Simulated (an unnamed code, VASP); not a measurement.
# One calculation of CuCl2, two programs

```xyz
3
Lattice="4.5801 0.0000 0.0000 0.0000 4.5801 0.0000 0.0000 0.0000 4.3745" Properties=species:S:1:pos:R:3 pbc="T T T"
Cu    0.0000    0.0000    0.0000
Cl    0.0000    2.2901    0.0000
Cl    2.2901    0.0000    0.0000
```

Change from the starting cell: volume scaled by 1.04.

Alike in both runs: task single point; functional PBE; k mesh 6 × 6 × 6; occupations fermi-dirac, width 0.05 eV; no spin polarisation.

|  | VASP | unnamed code |
| --- | --- | --- |
| version | VASP 6.6.1 | unnamed code |
| potentials or method | VASP PAW PBE potentials, release 64 (Cu, Cl) | unnamed-code PAW |
| plane-wave cutoff (eV) | 520 | 420 |
| valence electrons in the cell | 25 | 33 |

|  | VASP | unnamed code | unnamed code less VASP |
| --- | --- | --- | --- |
| gap on the k mesh at the Fermi level (eV) | none | none | - |
| pressure (GPa) | -0.9 | -0.9 | -0.03 |
| largest component of the traceless stress (GPa) | 1.14 | 1.19 | +0.050 |

A gap of «none» marks a metal or a gap that the smearing closes. The two sets of potentials don't hold the same shells in valence.

Caveats: this functional lacks dispersion, which binds the layers, so the pressure and a relaxed spacing across them are unreliable; an odd number of electrons without spin polarisation forces a metal; a magnetic or distorted state may lie lower; the run has no spin polarisation; semilocal functionals often make such compounds metallic where correlation or magnetic order opens a gap, which also shifts bond lengths.

Time and hardware:

- unnamed code: 2.6 s of wall time on 2 threads of an Arm Neoverse V2, started by `dft run input.yaml --threads 2 --pin off --max-ram 5120MiB --backend cpu --events-out ev --progress --plain --runs-dir out`.

Each run was timed once on a shared host, so it is rough. A run may also have computed things that aren't shown. The unnamed code was a development build. These times show the scale of the cost.
